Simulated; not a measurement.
**What spin–orbit coupling does to the bands of TaRu**

```
Ta Ru
1.0
     3.18700    0.00000    0.00000
     0.00000    3.18700    0.00000
     0.00000    0.00000    3.18700
Ta Ru
1 1
Direct
  0.50000 0.50000 0.50000
  0.00000 0.00000 0.00000
```

Atom numbers follow the list: Ta1, Ru2.

The cell comes from COD entry 1537690, which wasn't checked; take it as a given geometry.

Spin polarisation is left out, and whether a magnetic state lies lower isn't shown here.

Levels of theory: DFT, PBE, all-electron LAPW, scalar-relativistic; DFT, PBE, all-electron LAPW, Dirac equation with spin-orbit coupling.

Sampling and basis: a Γ-centred 13×13×13 k mesh, Fermi–Dirac smearing of 0.03 eV, basis error target 0.25 meV/atom, no spin polarisation.

Levels between -8 and 5 eV, each run counted from its own valence-band top where it has a gap, else its Fermi level. Scalar levels are listed once for both spins; with the coupling every spinor state is counted. Levels near the edges of the range can cross them.

At Γ (0.000, 0.000, 0.000) the scalar-relativistic levels are -5.83 (×2), -2.37 (×3), 0.96 (×2), 3.96 (×3). What are they with spin–orbit coupling?

-5.83 (×4), -2.46 (×4), -2.21 (×2), 0.98 (×4), 3.83 (×4), 4.34 (×2).

At X (0.000, 0.500, 0.000) the scalar-relativistic levels are -5.24, -4.70, -3.82, -2.37 (×2), -2.34, -1.40, -0.04 (×2), 0.76, 2.24, 4.29. What are they with spin–orbit coupling?

-5.23 (×2), -4.73 (×2), -3.83 (×2), -2.52 (×2), -2.35 (×2), -2.26 (×2), -1.39 (×2), -0.20 (×2), 0.12 (×2), 0.76 (×2), 2.30 (×2), 4.35 (×2).

At M (0.500, 0.500, 0.000) the scalar-relativistic levels are -6.18, -5.88, -4.03 (×2), -0.39, 0.06, 0.47 (×2), 1.57, 4.00, 4.23 (×2). What are they with spin–orbit coupling?

-6.18 (×2), -5.88 (×2), -4.05 (×2), -4.03 (×2), -0.39 (×2), 0.06 (×2), 0.08 (×2), 0.74 (×2), 1.58 (×2), 3.92 (×2), 4.18 (×2), 4.45 (×2).

Cost: of two timed runs behind this (inputs of 2 atoms), the shorter needed 45 s of wall time and the longer 4.8 min, on one thread (processor not recorded). Launch command of the longer: `dft run input.yaml --threads 1 --pin off --max-ram 2048MiB --backend cpu --events-out ev --progress --plain --runs-dir out`. The program was a development build.
